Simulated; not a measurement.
# WN2 under changes of volume

One of the cells (13.180 Å³/atom); the others are scaled copies at fixed shape and fractional positions:

```
W N
1.0
     1.44500    0.83427    5.46667
    -1.44500    0.83427    5.46667
     0.00000   -1.66854    5.46667
W N
1 2
Direct
  0.00000 0.00000 0.00000
  0.82300 0.82300 0.82300
  0.17700 0.17700 0.17700
```

- Program: an electronic-structure code
- Functional: PBE
- Potentials or basis: built-in PAW
- Cutoff: 420 eV (not typed: the program's choice for these potentials)
- k mesh: 11 × 11 × 11
- Occupations: fermi-dirac, width 0.05 eV
- Spin: no spin polarisation

```tsv
volume (Å³/atom)	energy over the lowest point (meV/atom)	pressure (GPa)	largest force (eV/Å)
12.390	0.00	-11.8	0.607
12.653	?	?	?
12.917	47.33	-16.9	0.424
13.180	76.93	-19.0	0.344
13.444	109.86	-21.0	0.269
13.708	145.83	-22.7	0.199
13.971	184.47	-24.2	0.133
```

Task: What does the run at 12.653 Å³/atom give?

Result: Energy over the lowest point 21.55 meV/atom; pressure -14.5 GPa; largest force 0.511 eV/Å.

Worked out: A Birch-Murnaghan fit of order 3 (a polynomial in V^(-2/3)) to the other rows has no minimum within the range. It gives 21.54 meV/atom at 12.653 Å³/atom, against the run's 21.55, and -dE/dV = -14.4 GPa, against -14.5.

Energies are extrapolated to zero smearing.

Cost: 7 timed runs behind this (PBE single point; inputs of 3 atoms) needed 1.2 to 2.2 s of wall time each (median 2 s), on 2 threads of Intel Xeon 6975P-C (Granite Rapids). Launch command: `dft run input.yaml --threads 2 --pin off --max-ram 5120MiB --backend cpu --events-out ev --progress --plain --runs-dir out`. The hosts were shared, and the program was a development build.
